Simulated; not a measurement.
# EuNiGe3 (I4mm): further runs

The runs below take EuNiGe3 through single point, with PBEsol.

Program: an electronic-structure code. These are calculated values, not measurements. Logs are shortened: lines on timing, memory, paths and dates and some standing lists are left out, and cuts for length are marked.

### 1 The structure

The structure is tetragonal, space group I4mm (No. 107). Conventional cell: a = 4.332 Å, b = 4.332 Å, c = 9.813 Å, α = 90.00°, β = 90.00°, γ = 90.00°. Eu (site symmetry 4mm) is surrounded by 12 Ge at 3.17 to 3.30 Å and 5 Ni at 3.38 to 3.42 Å. Ge (site symmetry 4mm) is surrounded by 1 Ni at 2.33 Å. Around Ge (site symmetry 2mm) lie 2 Ni at 2.37 Å and 2 Ge at 2.70 Å. Around Ni (site symmetry 4mm) lie 5 Ge at 2.33 to 2.37 Å.

The cell is a database's computed one.

### 2 Single point, PBEsol, collinear spin, ferromagnetic start

Input file input.yaml:

```yaml
crystal:
  lattice:
    - [-2.16576158, 2.16576158, 4.90647987]
    - [2.16576158, -2.16576158, 4.90647987]
    - [2.16576158, 2.16576158, -4.90647987]
  atoms:
    - { symbol: Eu, position: [0.00163299, 0.00163299, 0.0], spin: 8.5 }
    - { symbol: Ge, position: [0.58318451, 0.58318451, 0.0] }
    - { symbol: Ge, position: [0.74737291, 0.24737291, 0.5] }
    - { symbol: Ge, position: [0.24737291, 0.74737291, 0.5] }
    - { symbol: Ni, position: [0.34593768, 0.34593768, 0.0], spin: 2.5 }
hamiltonian:
  xc: pbesol
  pseudopotentials: { kind: paw }
magnetization:
  spin_polarized: true
kpoints:
  mp_grid: { grid: [9, 9, 9] }
scf:
  occupations: { method: fermi_dirac, width: 0.05 }
output:
  forces: true
  stress: true
  eigenvalues: true
```

Potentials or basis: built-in PAW.

Run with:

```bash
$ dft run input.yaml --threads 2 --pin off --max-ram 5632MiB --backend cpu --events-out ev --progress --plain --runs-dir out
```

What it wrote:

```text
Warning: where an SCF of this run starts from atoms to list the orders of its open shells, Eu (site 0, from 0) starts with 6.32 μB on its 4f shell and 0.68 μB on its 5d shell, in the place of the 8.50 μB that the deck gives it: its open shells can hold no more by Hund's first rule. To start from spheres of the given moment, type scf.initial_density.shell_occupations: []
Warning: where an SCF of this run starts from atoms to list the orders of its open shells, Ni (site 4, from 0) starts with 2.00 μB on its 3d shell, in the place of the 2.50 μB that the deck gives it: its open shells can hold no more by Hund's first rule. To start from spheres of the given moment, type scf.initial_density.shell_occupations: []
Warning: RAYON_NUM_THREADS=2 ignored (pool sized by the plan → 2); use --threads N
Engine: dft, x86_64-unknown-linux-gnu
Pseudopotentials: kind: paw
Pseudopotential: Eu, paw, valence charge 17, recommended cutoff 420 eV (normal), Eu.paw
Pseudopotential: Ge, paw, valence charge 14, recommended cutoff 420 eV (normal), Ge.paw
Pseudopotential: Ni, paw, valence charge 18, recommended cutoff 420 eV (normal), Ni.paw
Functional definition: PBEsol
  exchange = pbesol_x
  correlation = pbesol_c
Crystal: 5 atoms, lattice volume = 92.056 Å³
Basis set: ecut = 420 eV, 1761 PW (Γ), exchange–correlation on 80×80×80 points (8 copies of the dense FFT grid, shifted against one another)
Bands: 53, of which v1, the nominal top of the filled ones, is band 39 counted from 1 (38 counted from 0)
Symmetry: 8 space group operations
Space group: I4mm (ITA 107), of the structure as read, at distance tolerance 4.5e-5 Å
Magnetic group: BNS 107.227 (UNI 887), of the structure as read, at distance tolerance 4.5e-5 Å
k-points: 75 of 729 (time reversal used)
Non-local potential: Eu, projectors of the file, l = 0: 3, l = 1: 2, l = 2: 2, l = 3: 3
Non-local potential: Ge, projectors of the file, l = 0: 2, l = 1: 2, l = 2: 3, l = 3: 1
Non-local potential: Ni, projectors of the file, l = 0: 3, l = 1: 2, l = 2: 3, l = 3: 1
PAW form: soft (Blöchl's): semilocal exchange-correlation on the pseudo side does not see the compensation charge
PAW frozen core: Eu, regenerated for the run's functional, and the local potential with it (the file was generated under x = pbe(κ = 0.804, μ = 0.2195149727645171), c = pbe(β = 0.06672455060314922))
PAW frozen core: Ge, regenerated for the run's functional, and the local potential with it (the file was generated under x = pbe(κ = 0.804, μ = 0.2195149727645171), c = pbe(β = 0.06672455060314922))
PAW frozen core: Ni, regenerated for the run's functional, and the local potential with it (the file was generated under x = pbe(κ = 0.804, μ = 0.2195149727645171), c = pbe(β = 0.06672455060314922))
PAW one-centre angular grid: Eu, 590 points (default); XC on 64 Gauss nodes
PAW one-centre angular grid: Ge, 590 points (default); XC on 64 Gauss nodes
PAW one-centre angular grid: Ni, 590 points (default); XC on 64 Gauss nodes
Initial density: superposition of atomic densities (chi_scale 0.1, normalization cell)
Starting moments: Σ|m| = 11 μB on 2 of 5 sites
Initial wavefunctions: pseudopotential atomic-orbital guess
Functional: x = pbesol(κ = 0.804, μ = 0.12345679012345678), c = pbesol(β = 0.046)
iter 1 solved again at ethr=1.17e-3 eV; its pass at ethr=3.10e-3 eV (dr2=8.99e-1 eV) is discarded
SCF iter   1: F=—  HF=-27231.446204 eV  |F-HF|=—  |Δ(HF+E_count)|=         —  Δρ=9.60e-2 (↑9.60e-2 ↓8.43e-2)  dr2=9.12e-1  dr2_m=6.67e0  M=6.706 μB ∫|m|=6.953 μB  β_m=0.30  ethr=1.17e-3  ⟨swp⟩=1.2  Hψ=36262  notcnv=0
Mixer restart at iter 1: flushing history
preconditioner: auto → Kerker (q_TF=auto, 2.648 Å⁻¹)  [metal: Δε(μ)=0.005 eV  Ē_g=17.945 eV  σ=0.050 eV  W_gap=0.03  n_scr=32 (ndim 8)  ℏωp=31.7 eV  f_vac=0.000  D(μ)=5.09/eV (n_scr^D=36)]
spin=Collinear: Kerker preconditioning applied to the charge; magnetization (m = ρ↑ − ρ↓) channel mixes plain (no charge-response kernel on spin).
SCF iter   2: F=—  HF=-27231.578529 eV  |F-HF|=—  |Δ(HF+E_count)|=   1.32e-1  Δρ=7.73e-2 (↑5.70e-2 ↓7.73e-2)  dr2=1.31e0  dr2_m=3.69e0  M=6.649 μB ∫|m|=6.886 μB  β_m=0.65  ethr=1.17e-3  ⟨swp⟩=2.4  Hψ=11283  notcnv=0
SCF iter   3: F=—  HF=-27233.897183 eV  |F-HF|=—  |Δ(HF+E_count)|=    2.32e0  Δρ=5.53e-2 (↑5.53e-2 ↓3.01e-2)  dr2=3.29e0  dr2_m=1.66e-1  M=6.653 μB ∫|m|=6.869 μB  β_m=0.54  ethr=1.17e-3  ⟨swp⟩=4.4  Hψ=19937  notcnv=0  defer=607
SCF iter   4: F=—  HF=-27232.947233 eV  |F-HF|=—  |Δ(HF+E_count)|=   9.50e-1  Δρ=1.16e-2 (↑1.16e-2 ↓8.01e-3)  dr2=4.77e-1  dr2_m=7.80e-3  M=6.642 μB ∫|m|=6.868 μB  β_m=0.59  ethr=1.17e-3  ⟨swp⟩=3.0  Hψ=17690  notcnv=0  defer=589
SCF iter   5: F=—  HF=-27232.926052 eV  |F-HF|=—  |Δ(HF+E_count)|=   2.12e-2  Δρ=2.94e-3 (↑2.94e-3 ↓2.04e-3)  dr2=3.64e-2  dr2_m=6.06e-4  M=6.678 μB ∫|m|=6.895 μB  β_m=0.63  ethr=6.20e-4  ⟨swp⟩=2.5  Hψ=11628  notcnv=0  defer=579
SCF iter   6: F=—  HF=-27232.942611 eV  |F-HF|=—  |Δ(HF+E_count)|=   1.66e-2  Δρ=5.60e-3 (↑5.60e-3 ↓3.84e-3)  dr2=5.89e-2  dr2_m=2.10e-3  M=6.728 μB ∫|m|=6.935 μB  β_m=0.63  ethr=4.73e-5  ⟨swp⟩=2.4  Hψ=13301  notcnv=0  defer=575
SCF iter   7: F=—  HF=-27232.960916 eV  |F-HF|=—  |Δ(HF+E_count)|=   1.83e-2  Δρ=1.96e-3 (↑1.17e-3 ↓1.96e-3)  dr2=1.15e-2  dr2_m=3.30e-4  M=6.745 μB ∫|m|=6.952 μB  β_m=0.65  ethr=4.73e-5  ⟨swp⟩=2.7  Hψ=15227  notcnv=0  defer=575
SCF iter   8: F=—  HF=-27232.960070 eV  |F-HF|=—  |Δ(HF+E_count)|=   8.46e-4  Δρ=1.11e-3 (↑1.11e-3 ↓6.96e-4)  dr2=3.14e-3  dr2_m=9.26e-5  M=6.749 μB ∫|m|=6.954 μB  β_m=0.73  ethr=1.50e-5  ⟨swp⟩=2.9  Hψ=14567  notcnv=0  defer=567
SCF iter   9: F=—  HF=-27232.960154 eV  |F-HF|=—  |Δ(HF+E_count)|=   8.41e-5  Δρ=7.70e-4 (↑7.29e-4 ↓7.70e-4)  dr2=1.63e-3  dr2_m=4.63e-7  M=6.750 μB ∫|m|=6.954 μB  β_m=0.84  ethr=4.08e-6  ⟨swp⟩=2.0  Hψ=14187  notcnv=0  defer=570
SCF iter  10: F=—  HF=-27232.959975 eV  |F-HF|=—  |Δ(HF+E_count)|=   1.79e-4  Δρ=2.82e-4 (↑2.82e-4 ↓1.67e-4)  dr2=9.93e-5  dr2_m=9.80e-6  M=6.749 μB ∫|m|=6.953 μB  β_m=0.92  ethr=2.11e-6  ⟨swp⟩=2.6  Hψ=12529  notcnv=0  defer=570
SCF iter  11: F=—  HF=-27232.960454 eV  |F-HF|=—  |Δ(HF+E_count)|=   4.78e-4  Δρ=1.20e-4 (↑1.20e-4 ↓4.26e-5)  dr2=1.42e-5  dr2_m=2.18e-6  M=6.747 μB ∫|m|=6.952 μB  β_m=0.96  ethr=1.29e-7  ⟨swp⟩=2.0  Hψ=11902  notcnv=0  defer=570
SCF iter  12: F=—  HF=-27232.960468 eV  |F-HF|=—  |Δ(HF+E_count)|=   1.42e-5  Δρ=4.34e-5 (↑4.34e-5 ↓3.73e-5)  dr2=3.90e-6  dr2_m=9.90e-8  M=6.746 μB ∫|m|=6.951 μB  β_m=0.83  ethr=1.84e-8  ⟨swp⟩=2.0  Hψ=13071  notcnv=0  defer=569
SCF iter  13: F=—  HF=-27232.960468 eV  |F-HF|=—  |Δ(HF+E_count)|=   3.28e-8  Δρ=3.62e-5 (↑3.57e-5 ↓3.62e-5)  dr2=3.75e-6  dr2_m=3.00e-8  M=6.746 μB ∫|m|=6.951 μB  β_m=0.81  ethr=5.06e-9  ⟨swp⟩=2.0  Hψ=13738  notcnv=0  defer=569
SCF iter  14: F=—  HF=-27232.960468 eV  |F-HF|=—  |Δ(HF+E_count)|=   1.17e-7  Δρ=1.01e-5 (↑7.14e-6 ↓1.01e-5)  dr2=2.29e-7  dr2_m=3.10e-9  M=6.746 μB ∫|m|=6.951 μB  β_m=0.76  ethr=4.88e-9  ⟨swp⟩=2.0  Hψ=9197  notcnv=0  defer=569
SCF iter  15: F=—  HF=-27232.960468 eV  |F-HF|=—  |Δ(HF+E_count)|=   3.48e-8  Δρ=2.23e-6 (↑2.08e-6 ↓2.23e-6)  dr2=1.74e-8  dr2_m=2.71e-10  M=6.746 μB ∫|m|=6.951 μB  β_m=0.70  ethr=2.97e-10  ⟨swp⟩=2.0  Hψ=8978  notcnv=0  defer=569
SCF iter  16: F=—  HF=-27232.960468 eV  |F-HF|=—  |Δ(HF+E_count)|=   5.85e-9  Δρ=1.58e-6 (↑1.58e-6 ↓3.31e-7)  dr2=2.76e-9  dr2_m=5.47e-10  M=6.746 μB ∫|m|=6.951 μB  β_m=0.79  ethr=2.26e-11  ⟨swp⟩=2.0  Hψ=13138  notcnv=0  defer=569
SCF iter  17: F=-27232.960468 eV  HF=-27232.960468 eV  |F-HF|=1.35e-8  |Δ(HF+E_count)|=   5.03e-9  Δρ=3.25e-6 (↑3.25e-6 ↓1.06e-6)  dr2=1.36e-8  dr2_m=2.02e-9  M=6.746 μB ∫|m|=6.951 μB  ethr=3.59e-12  ⟨swp⟩=8.8  Hψ=30191  notcnv=0
SCF 1 converged in 17 iterations: F = -27232.960468 eV  dr2 = 1.36e-8
SCF converged after 17 iterations
Magnetization: 6.7457 μB (41.8729 up, 35.1271 down)
Absolute magnetization: 6.9532 μB (∫|ρ↑−ρ↓|, with the PAW one-centre terms)
Spin contamination: 0.1369 ħ² per cell (⟨S²⟩ above its minimum at these occupations)
Per-site moments (μB) at R_I (Å): [(6.674310450873721, 1.305838797757742), (-0.010500161364550733, 0.9603386063834578), (-0.013467079903263748, 0.9784185668974809), (-0.01346707990326393, 0.9784185668974809), (-0.023183856731524954, 0.9603386063834578)]
Free energy (F): -27232.960468 eV
Harris-Foulkes:  -27232.960468 eV  (|F-HF|=1.35e-8)
Internal energy: -27232.937053 eV  (E = F + TS)
E sigma→0 (E₀):  -27232.948760 eV
Entropy (-TS):   -0.023414 eV (-4.683 meV/atom)
Fermi energy:    13.242255 eV
--- Per-component energies (eV) ---
  E_band       = -599.060923
  E_kinetic    = 977.354772
  E_local      = -12579.287577  (includes V_loc(G=0)·N_el)
  E_nonlocal   = 2362.078651
  E_hartree    = 5415.899854
  E_xc         = -490.483818
  E_vxc        = -512.556949  (∫ρ·V_xc dr)
  E_paw        = -13813.766584  (= ΣΔE_a)
  E_vpaw       = -1678.452453  (= ΣTr[D̂ρ^β])
  E_aug_tail   = 0.001411  (compensation charges beyond the density's cutoff)
  E_ewald      = -9108.271691
  E_core_change = 3.537929  (= ΣΔE_core)
  E_smearing   = -0.023414  (= −TS)
  E_closure    = 0.000000  (closes the sum)
  Σ components = -27232.960468   (vs F -27232.960468, Δ=0.00e0)
--- Forces (eV/Å), atoms counted from 1 ---
  atom   1  Eu     0.00000000     0.00000000     0.06216570
  atom   2  Ge     0.00000000    -0.00000000    -0.17121128
  atom   3  Ge     0.00000000    -0.00000000     0.05454222
  atom   4  Ge    -0.00000000     0.00000000     0.05454222
  atom   5  Ni    -0.00000000     0.00000000    -0.00004849
  max |Σ_I F_I| component: 9.64e-6 eV/Å
--- Stress (GPa, compression-positive) ---
       -2.613479      -0.000000      -0.000000
       -0.000000      -2.613479       0.000000
        0.000000       0.000000      -2.823644
  P = ⅓ Tr σ = -2.6835 GPa (-26.835 kbar)
--- Band table (eV; the first three rows and the last of 150) ---
  k-point 0 ↑: bands = ["-89.8990", "-50.4696", "-50.4696", "-50.4183", "-27.9775", "-11.3605", "-11.3537", "-11.3347", "-11.3347", "-11.3028", "-11.2528", "-11.2473", "-11.2238", "-11.2219", "-11.2219", "-11.2178", "-11.1815", "-11.1642", "-11.1598", "-11.1598", "-6.7831", "-6.6978", "-6.6978", "0.9627", "6.1996", "6.8745", "9.0163", "9.0163", "9.2534", "10.6624", "11.0332", "11.0542", "11.6426", "11.6426", "12.5333", "12.5333", "12.8637", "12.8637", "12.8638", "12.9113", "12.9362", "13.3181", "13.8190", "13.8190", "14.3288", "16.1927", "17.1024", "17.6993", "17.6993", "18.0348", "18.3716", "18.3716", "19.6127"]
  k-point 1 ↑: bands = ["-89.8990", "-50.4696", "-50.4696", "-50.4183", "-27.9768", "-11.3602", "-11.3466", "-11.3347", "-11.3298", "-11.3067", "-11.2499", "-11.2440", "-11.2332", "-11.2316", "-11.2207", "-11.2104", "-11.1836", "-11.1665", "-11.1610", "-11.1589", "-6.7801", "-6.7130", "-6.7094", "1.1676", "6.1796", "6.2908", "8.6110", "9.4155", "9.6827", "10.9299", "10.9663", "11.0225", "11.7106", "11.7490", "12.0313", "12.3770", "12.8575", "12.8606", "12.8731", "12.8777", "12.9343", "13.0717", "13.1219", "14.6683", "14.7447", "16.2528", "16.6111", "17.6444", "17.8248", "18.3573", "18.4808", "18.8160", "19.5199"]
  k-point 2 ↑: bands = ["-89.8990", "-50.4696", "-50.4696", "-50.4183", "-27.9750", "-11.3580", "-11.3351", "-11.3280", "-11.3200", "-11.3165", "-11.2531", "-11.2487", "-11.2411", "-11.2340", "-11.2177", "-11.2051", "-11.1874", "-11.1701", "-11.1645", "-11.1583", "-6.7735", "-6.7474", "-6.7389", "1.7524", "5.4150", "5.9892", "8.3380", "9.7262", "9.8527", "10.5810", "10.9265", "11.2146", "11.3230", "11.4542", "11.7920", "12.7180", "12.8447", "12.8475", "12.8582", "12.8750", "12.9169", "12.9310", "13.6919", "14.6281", "15.3666", "16.1767", "16.9525", "17.5366", "17.7681", "18.2453", "18.8063", "19.5548", "20.0292"]
  k-point 74 ↓: bands = ["-89.9189", "-50.4834", "-50.4834", "-50.4499", "-24.9875", "-11.3636", "-11.3541", "-11.3397", "-11.3382", "-11.3076", "-11.2542", "-11.2519", "-11.2322", "-11.2310", "-11.2261", "-11.2152", "-11.1854", "-11.1684", "-11.1615", "-11.1607", "-4.6784", "-4.5131", "-4.4867", "1.8229", "4.6411", "6.3645", "9.3170", "9.4355", "10.0016", "10.9001", "10.9259", "11.1107", "11.5401", "13.2911", "13.8427", "14.4263", "14.8228", "15.4350", "15.6818", "15.7833", "15.8723", "16.7209", "16.7526", "17.0347", "17.2405", "17.4400", "17.5058", "17.6244", "17.6348", "18.0831", "18.3942", "19.0837", "19.5743"]
```

Wall time 39 s (2 threads of Intel Xeon 6975P-C (Granite Rapids), shared host); peak memory 0.82 GiB.

Results:

```
Free energy            : -27232.9605 eV
Pressure               : -2.7 GPa
Largest force          : 0.171 eV/Å
Band gap on the k mesh : none (metal or under the smearing width)
Net moment             : 6.75 μB per cell
Absolute moment        : 6.95 μB per cell
Site moments           : Eu +6.67; Ge -0.01; Ni -0.02 μB
```

Forces in eV/Å, atoms in the order of the input:
```
Eu   0.000  0.000  0.062
Ge   0.000  0.000 -0.171
Ge   0.000  0.000  0.055
Ge   0.000  0.000  0.055
Ni   0.000  0.000  0.000
```

Caveat: spin-orbit coupling is left out, which moves the levels of the heavy elements; without U or exact exchange the f levels are misplaced, which can close gaps and shift moments and volumes; the PAW data sets come from PBE, with cores solved anew for the run's functional, which leaves a small shift of forces and pressure. The state reached can hang on the start; a lower one may exist.

### 3 Single point, PBEsol, non-collinear spin, random start

Input file input.yaml:

```yaml
crystal:
  lattice:
    - [-2.16576158, 2.16576158, 4.90647987]
    - [2.16576158, -2.16576158, 4.90647987]
    - [2.16576158, 2.16576158, -4.90647987]
  atoms:
    - { symbol: Eu, position: [0.00163299, 0.00163299, 0.0], spin: 5.52, spin_axis: [5.159, 1.583, -1.161] }
    - { symbol: Ge, position: [0.58318451, 0.58318451, 0.0] }
    - { symbol: Ge, position: [0.74737291, 0.24737291, 0.5] }
    - { symbol: Ge, position: [0.24737291, 0.74737291, 0.5] }
    - { symbol: Ni, position: [0.34593768, 0.34593768, 0.0], spin: 0.16, spin_axis: [-0.002, 0.124, 0.101] }
hamiltonian:
  xc: pbesol
  pseudopotentials: { kind: paw }
magnetization:
  noncollinear: true
  spin_orbit: false
kpoints:
  mp_grid: { grid: [6, 6, 6] }
scf:
  occupations: { method: fermi_dirac, width: 0.05 }
output:
  forces: true
  stress: true
  eigenvalues: true
```

Potentials or basis: built-in PAW.

Run with:

```bash
$ dft run input.yaml --threads 2 --pin off --max-ram 5632MiB --backend cpu --events-out ev --progress --plain --runs-dir out
```

Run time: 29 s. Hardware: 2 threads of Intel Xeon 6975P-C (Granite Rapids), shared host; peak memory 0.91 GiB.

Results (log left out):

- Free energy: -27232.9700 eV
- Pressure: -2.7 GPa
- Largest force: 0.224 eV/Å
- Band gap on the k mesh: none (metal or under the smearing width)
- Net moment: 6.78 μB per cell
- Absolute moment: 6.95 μB per cell

Forces on the atoms (eV/Å):
```
Eu   0.000  0.000  0.009
Ge   0.000  0.000 -0.224
Ge   0.000  0.000  0.118
Ge   0.000  0.000  0.118
Ni   0.000  0.000 -0.021
```

Stress tensor (GPa, compression positive):
```
-2.81  0.00  0.00
 0.00 -2.81  0.00
 0.00  0.00 -2.59
```

Levels at points of the mesh, in eV from the Fermi level:
```
              k point  band 73  band 74  band 75  band 76  band 77  band 78  band 79  band 80  band 81  band 82
   (0.00, 0.00, 0.00)    -0.37    -0.32    -0.30     0.07     0.15     0.15     0.24     0.57     0.57     1.06
  (0.00, 0.00, -0.50)    -0.39    -0.38    -0.36    -0.35    -0.32     1.84     1.89     2.31     2.33     3.63
  (0.00, -0.50, 0.00)    -0.37    -0.35    -0.34    -0.30    -0.17     0.04     0.24     1.10     1.11     1.24
(-0.50, -0.50, -0.50)    -0.37    -0.26    -0.26     1.15     1.24     1.26     1.26     1.53     1.53     1.68
```

Moments on the atoms (μB; x, y, z):
```
Eu   5.91  1.81 -1.33
Ge   0.00  0.00  0.00
Ge  -0.01  0.00  0.00
Ge  -0.01  0.00  0.00
Ni  -0.02 -0.01  0.00
```

Caveat: spin-orbit coupling is left out, which moves the levels of the heavy elements; without U or exact exchange the f levels are misplaced, which can close gaps and shift moments and volumes; the PAW data sets come from PBE, with cores solved anew for the run's functional, which leaves a small shift of forces and pressure.
